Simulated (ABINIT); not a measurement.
Crystal: Sn2Ir.

```
Ir Sn
1.0
     0.00000    3.16900    3.16900
     3.16900    0.00000    3.16900
     3.16900    3.16900    0.00000
Ir Sn
1 2
Direct
  0.00000 0.00000 0.00000
  0.75000 0.75000 0.75000
  0.25000 0.25000 0.25000
```

| Quantity | Value |
| --- | --- |
| Program | ABINIT 10.8.3 (patched build) |
| Task | single point |
| Functional | PBEsol |
| Potentials or basis | JTH PAW PBE v2.0 |
| Cutoff | 599 eV |
| k mesh | 7 × 7 × 7 |
| Occupations | fermi-dirac, width 0.05 eV |
| Spin | no spin polarisation |

On this cell: pressure 0.3 GPa; largest force zero by symmetry; band gap on the k mesh none (metal or under the smearing width).

The same run follows on a disturbed copy (atoms moved at random, drawn with an rms of 0.05 Å):

```
Ir Sn
1.0
     0.00000    3.16900    3.16900
     3.16900    0.00000    3.16900
     3.16900    3.16900    0.00000
Ir Sn
1 2
Direct
  0.98567 0.01274 0.99549
  0.75928 0.74769 0.73620
  0.24717 0.25754 0.24594
```

Problem. What does the disturbed cell give?

Solution. The energy (extrapolated to zero smearing) moves by +9.8 meV/atom; pressure 0.5 GPa; largest force 0.557 eV/Å; band gap on the k mesh none (metal or under the smearing width).

Forces in eV/Å, atoms in the order of the input:
```
Ir  -0.387  0.329  0.149
Sn   0.519 -0.187 -0.076
Sn  -0.132 -0.143 -0.073
```

Stress tensor (GPa, compression positive):
```
 0.64 -0.09  0.02
-0.09  0.46 -0.95
 0.02 -0.95  0.50
```

Caveats: the PAW data sets were made with another functional, which shifts forces and pressure a little.

Run times: of two timed runs behind this (PBEsol single point; inputs of 3 atoms), the shorter needed 54 s of wall time and the longer 6.3 min, on one thread of Arm Neoverse V2. Launch command: `abinit run.abi > log 2>&1`. The hosts were shared with other jobs, which can slow a run.
